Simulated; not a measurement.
# Where the states of LiC lie

```yaml
crystal:
  lattice:
    - [-1.82600, 2.41560, 2.71720]
    - [1.82600, -2.41560, 2.71720]
    - [1.82600, 2.41560, -2.71720]
  atoms:
    - { symbol: Li, position: [0.73600, 0.23600, 0.50000] }
    - { symbol: Li, position: [0.26400, 0.76400, 0.50000] }
    - { symbol: C, position: [0.12690, 0.00000, 0.12690] }
    - { symbol: C, position: [0.87310, 0.00000, 0.87310] }
```

The cell comes from COD entry 1521871, which wasn't checked; take it as a given geometry.

Method: DFT, PBE, all-electron LAPW, scalar-relativistic.

Settings: a Γ-centred 12×12×12 k mesh, Fermi–Dirac smearing of 0.05 eV, basis error target 1 meV/atom, no spin polarisation.

States per eV and cell, averaged over 0.4 eV, from -12.2 to 6.0 eV, with energies (bin centres) from the valence-band top; empty bins are left out. The partial columns, the largest 3 alone, are projections on Löwdin-orthogonalised atomic shells (those that the program's projection atoms carry: the occupied ones and, for some elements, an empty d or f shell; other empty shells have no column), summed over atoms of an element. Weights on diffuse s and p shells depend on that basis and aren't pure angular character.

| E (eV) | total | C 2p | C 2s | Li 2s |
| --- | --- | --- | --- | --- |
| -12.1 | 5.00 | 1.19 | 3.45 | 0.30 |
| -4.1 | 0.06 | 0.03 | 0.02 | 0.01 |
| -3.7 | 1.51 | 0.73 | 0.58 | 0.17 |
| -3.3 | 1.85 | 0.91 | 0.74 | 0.17 |
| -2.9 | 1.20 | 0.62 | 0.47 | 0.08 |
| -2.5 | 1.24 | 0.94 | 0.21 | 0.08 |
| -2.1 | 2.11 | 1.84 | 0.09 | 0.15 |
| -1.7 | 2.03 | 1.83 | 0.07 | 0.10 |
| -1.3 | 2.92 | 2.74 | 0.08 | 0.06 |
| -0.9 | 2.20 | 2.04 | 0.07 | 0.07 |
| -0.5 | 3.41 | 2.64 | 0.43 | 0.25 |
| -0.1 | 1.48 | 1.04 | 0.29 | 0.09 |
| 3.5 | 0.04 | 0.03 | 0.00 | 0.00 |
| 3.9 | 0.89 | 0.69 | 0.01 | 0.01 |
| 4.3 | 1.32 | 1.02 | 0.02 | 0.03 |
| 4.7 | 0.84 | 0.64 | 0.02 | 0.04 |
| 5.1 | 0.83 | 0.63 | 0.02 | 0.06 |
| 5.5 | 1.20 | 0.91 | 0.04 | 0.11 |
| 5.9 | 1.48 | 1.15 | 0.03 | 0.14 |

**Question.** Which of the resolved shells contributes most in the top eV of the valence band?

**Answer.** C 2p, with 81 % of all states there; C 2s follows with 11 %.

Timing: the run behind this (4 atoms in its input) took 2.6 min of wall time on one thread of Arm Neoverse V2, with a peak memory of 1.9 GiB. The command was `dft run input.yaml --threads 1 --pin off --max-ram 4096MiB --backend cpu --events-out ev --progress --plain --runs-dir out`. The host was shared, and the program was a development build.
